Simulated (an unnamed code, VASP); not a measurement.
One calculation of SrTe, two programs

INCAR

```
PREC = Accurate ; ENCUT = 520
EDIFF = 1E-7 ; ISMEAR = 0
SIGMA = 0.1 ; LREAL = F
LASPH = T ; NELM = 100
ALGO = Fast ; ISIF = 2
LWAVE = F ; LCHARG = F
GGA = PS ; NBANDS = 15
```

The input KPOINTS:

```
regular mesh
0
Gamma
  4 4 4
```

The input POSCAR:

```
SrTe
1.0
    4.0879160000      0.0000000000      0.0000000000
    0.0000000000      4.0879160000      0.0000000000
    0.0000000000      0.0000000000      4.0879160000
Sr Te
1 1
Direct
    0.0000000000      0.0000000000      0.0000000000
    0.5000000000      0.5000000000      0.5000000000
```

Input for the unnamed code:

```yaml
crystal:
  lattice:
    - [4.087916, 0.0, 0.0]
    - [0.0, 4.087916, 0.0]
    - [0.0, 0.0, 4.087916]
  atoms:
    - { symbol: Sr, position: [0.0, 0.0, 0.0] }
    - { symbol: Te, position: [0.5, 0.5, 0.5] }
basis:
  ecutwfc: 420
kpoints:
  mp_grid: { grid: [4, 4, 4] }
hamiltonian:
  xc: pbesol
scf:
  occupations: { method: gaussian, width: 0.1 }
output:
  forces: true
  stress: true
  eigenvalues: true
```

The cell comes from a database or a generator and needn't be the stable form of this composition.

Alike in both runs: task single point; functional PBEsol; k mesh 4 × 4 × 4; occupations gaussian, width 0.1 eV; no spin polarisation.

```csv
,VASP,unnamed code
version,VASP 6.6.1,unnamed code
potentials or method,"VASP PAW PBE potentials, release 64 (Sr_sv, Te)","scalar-relativistic, plane waves, PAW"
plane-wave cutoff (eV),520,420
valence electrons in the cell,16,26
```

The unnamed code gave:

| Item | Value |
| --- | --- |
| gap on the k mesh at the Fermi level (eV) | 0.37 |
| least direct gap on the mesh (eV) | 0.37 |
| pressure (GPa) | -1.6 |

Question: Estimate VASP's values.

Answer: gap on the k mesh at the Fermi level (eV): 0.35; least direct gap on the mesh (eV): 0.35; pressure (GPa): -1.5.

The two sets of potentials don't hold the same shells in valence.

Caveats: the PAW data sets were made with another functional, which shifts forces and pressure a little (VASP); spin-orbit coupling is left out, which moves the levels of the heavy elements. A k mesh can miss the band edges. As with any semilocal functional, this PBEsol gap is likely too small.
